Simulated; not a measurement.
**What a change of settings does to a run on LaP**

The cell is COD entry 1538844, as deposited and not checked against the literature; nothing was relaxed.

First run: DFT, PBEsol, all-electron LAPW, scalar-relativistic.

Command: `dft run input.yaml --threads 1 --pin off --max-ram 2048MiB --backend cpu --events-out ev --progress --plain --runs-dir out` The run took 11 s on 1 thread of Intel(R) Xeon(R) Platinum 8259CL CPU @ 2.50GHz (Skylake/Cascade Lake) (shared host), peak memory 0.33 GiB.

```yaml
crystal:
  lattice:
    - [0.0, 3.0125, 3.0125]
    - [3.0125, 0.0, 3.0125]
    - [3.0125, 3.0125, 0.0]
  atoms:
    - { symbol: La, position: [0.0, 0.0, 0.0] }
    - { symbol: P, position: [0.5, 0.5, 0.5] }
kpoints:
  mp_grid: { grid: [10, 10, 10] }
  band_path:
    path:
      - [0.0, 0.0, 0.0]
      - [0.5, 0.0, 0.5]
      - [0.625, 0.25, 0.625]
      - [0.375, 0.375, 0.75]
      - [0.0, 0.0, 0.0]
      - [0.5, 0.5, 0.5]
      - [0.5, 0.25, 0.75]
      - [0.5, 0.0, 0.5]
    npoints: 5
scf:
  occupations: { method: fermi_dirac, width: 0.03 }
hamiltonian:
  xc: pbesol
  pseudopotentials: { kind: all_electron, lapw: { basis_error: 0.001 } }
output:
  forces: true
  stress: true
  eigenvalues: true
```

Result: converged; pressure -1.70 GPa; no gap on the k mesh; 7 SCF iterations.

No spin–orbit coupling, which matters for the heavy atoms here.

A second input differs as follows:

```diff
@@ -22,4 +22,5 @@
 scf:
   occupations: { method: fermi_dirac, width: 0.03 }
+  max_iter: 2
 hamiltonian:
   xc: pbesol
```

**Question.** What is wrong with it, and what does the program do?

**Answer.** The fault is too few SCF iterations. The run did not converge (2 SCF iterations). The log ends:
```
k-points: 47 of 1000
Non-local potential: La, projectors of the file, none
Non-local potential: P, projectors of the file, none
Initial density: superposition of atomic densities (chi_scale 0.1, normalization cell, long waves kept (reshape's long-wave potential 0.00 eV rms))
Initial wavefunctions: plane waves of lowest kinetic energy (no species holds an atomic orbital)
Functional: x = pbesol(κ = 0.804, μ = 0.12345679012345678), c = pbesol(β = 0.046)
iter 1 solved again at ethr=2.69e-3 eV; its pass at ethr=1.00e-1 eV (dr2=1.13e0 eV) is discarded
SCF iter   1: F=—  HF=-240316.161349 eV  |F-HF|=—  |Δ(HF+E_count)|=         —  Δρ=3.02e-2  dr2=1.13e0  ethr=2.69e-3  ⟨swp⟩=2.0  Hψ=7958  notcnv=0
preconditioner: auto → none  [insulator: Δε(μ)=0.313 eV  Ē_g=11.259 eV  σ=0.030 eV  W_gap=0.99  n_scr=14 (ndim 8)  ℏωp=18.8 eV  f_vac=0.000  D(μ)=0.00/eV (n_scr^D=0)  ε∞_Penn≈3.8]
iter 2 solved again at ethr=1.86e-4 eV; its pass at ethr=2.69e-3 eV (dr2=7.81e-2 eV) is discarded
SCF iter   2: F=—  HF=-240315.937523 eV  |F-HF|=—  |Δ(HF+E_count)|=   2.24e-1  Δρ=9.65e-3  dr2=7.82e-2  ethr=1.86e-4  ⟨swp⟩=2.0  Hψ=6857  notcnv=0
Error: did not converge after 2 iterations: onsite_residual = 2.51e-1 (threshold 1.00e-7), under the density mixer `msr1`, which `scf.mixing.algorithm: auto` chose by the deck's other keys (type `scf.mixing.algorithm: msr1` to keep it); raise `scf.max_iter`, which need not help a stalled SCF, or adjust the mixing (`scf.mixing`) or, under a smearing, its width (`scf.occupations.width`, in either direction: another width is another result); this SCF holds its density and magnetisation to the symmetry operations that it keeps, and cannot end on a state that breaks one of them: if the state sought breaks one, re-run with `crystal.symmetry.detect: false`, without `crystal.symmetry.time_reversal: true`, on a non-collinear deck whose state breaks time reversal, with `crystal.symmetry.time_reversal: false` beside it (there exact exchange or a DFT+U term alone can polarise the run; a magnetic state wants starting moments), where the deck allows it (that run may end on another state, and need not converge either) — the other mixer that `auto` picks from is left to try (`scf.mixing.algorithm: broyden`); it can need more iterations, either can converge an SCF that the other leaves open, and the two can end on different states; the input reference at `scf.mixing.algorithm` says more, and from which start to try it
```
